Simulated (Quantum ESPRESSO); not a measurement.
Runs of Quantum ESPRESSO 7.5 on TaC. It takes space group Fm-3m (No. 225, cubic). Conventional cell: a = 4.446 Å, b = 4.446 Å, c = 4.446 Å, α = 90.00°, β = 90.00°, γ = 90.00°. Ta (site symmetry m-3m) is surrounded by 6 C at 2.22 Å. Around C (site symmetry m-3m) lie 6 Ta at 2.22 Å. 

| task | level | potentials or basis | spin | gap on the mesh (eV) | pressure (GPa) | V0 of scaled cells (Å³/atom) | B0 (GPa) |
| --- | --- | --- | --- | --- | --- | --- | --- |
| band structure | PBE | PseudoDojo 0.4 FR PBE standard | SOC, no magnetisation | none | 6.5 | - | - |
| band structure | PBEsol | PseudoDojo 0.4.1 SR PBEsol standard | off | none | (a) | - | - |
| band structure | PBE | PseudoDojo 0.4.1 SR PBE standard | off | none | 6.4 | - | - |
| equation of state | PBEsol | PseudoDojo 0.4.1 SR PBEsol standard | off | - | - | 10.93 | 343 |
| equation of state | rev-vdW-DF2 | PseudoDojo 0.4.1 SR PBE standard | off | - | - | 11.11 | (b) |

Alike in all rows: cell as given; k mesh 10 × 10 × 10; cutoff (eV) 1116; smearing fermi-dirac 0.05 eV.

Question: Estimate the missing entries.

Answer: (a) -1.7; (b) 330.

Caveats: spin-orbit coupling is left out, which moves the levels of the heavy elements (some runs); the potentials were made for another functional, which shifts forces and pressure (some runs).

A k mesh can miss the band edges, and rows without SOC leave out spin-orbit coupling on Ta.

A gap of «none» marks a metal or a gap under the smearing width.

Wall times with 2 atoms in the input: PBEsol band structure, 33 s; PBE band structure, 36 s; PBEsol equation of state, 2.6 min; PBE band structure with spin-orbit coupling, 2.8 min; rev-vdW-DF2 equation of state, 9 min. They ran on one thread of Arm Neoverse V2. Launch command of the longest: `OMP_NUM_THREADS=1 pw.x -in pw.in > pw.out`. The times give a sense of scale, and aren't a controlled comparison. The hosts were shared, so the times are rough.
